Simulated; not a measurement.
# SrHg: stiffness from a series of strains

```
CELL_PARAMETERS angstrom
3.95500 0.00000 0.00000
0.00000 3.95500 0.00000
0.00000 0.00000 3.95500
ATOMIC_POSITIONS crystal
Sr 0.50000 0.50000 0.50000
Hg 0.00000 0.00000 0.00000
```

Atoms are numbered in the order listed.

The cell is COD entry 1523313, as deposited and not checked against the literature; nothing was relaxed.

No spin–orbit coupling, which matters for the heavy atoms here.

The calculation used DFT, PBEsol, all-electron LAPW, scalar-relativistic.

Settings: a Γ-centred 8×8×8 k mesh, Fermi–Dirac smearing of 0.08 eV, basis error target 1 meV/atom, no spin polarisation.

The strain is applied along the Cartesian axes of the cell as listed (the other components stay zero). Fractional coordinates are held (clamped ions).

σ is the change of stress from the unstrained cell, whose pressure is -0.93 GPa (positive in compression); in σ tension is positive, so slopes are stress–strain coefficients at that pressure. In a metal the k mesh adds noise.

Only quantities that a quadratic follows smoothly over the whole series are listed; rougher ones are left out.

```tsv
εzz	σzz (GPa)	σxx (GPa)
-0.0200	-0.73	-0.55
-0.0100	-0.34	-0.27
0.0000	0.00	0.00
0.0200	0.63	0.50
```

(1) Fit the series and read off the stiffness at zero strain.

(2) One run, at εzz = 0.0100, is withheld. Predict its row.

Results:

(1) Least-squares fits y = p0 + p1 x + p2 x² to the rows give σzz (GPa): p1 = 33.9, p2 = -140; σxx (GPa): p1 = 26.3, p2 = -61. So C11 = 34 GPa and C12 = 26 GPa, which gives B = (C11 + 2 C12)/3 = 29 GPa.

(2) The fits give 0.33, 0.26; the run gave 0.32, 0.26.

Timing: 5 timed runs behind this (inputs of 2 atoms) needed 26 to 27 s of wall time each (median 27 s), on one thread of Arm Neoverse V2. Launch command: `dft run input.yaml --threads 1 --pin off --max-ram 3072MiB --backend cpu --events-out ev --progress --plain --runs-dir out`. The hosts were shared, and the program was a development build.
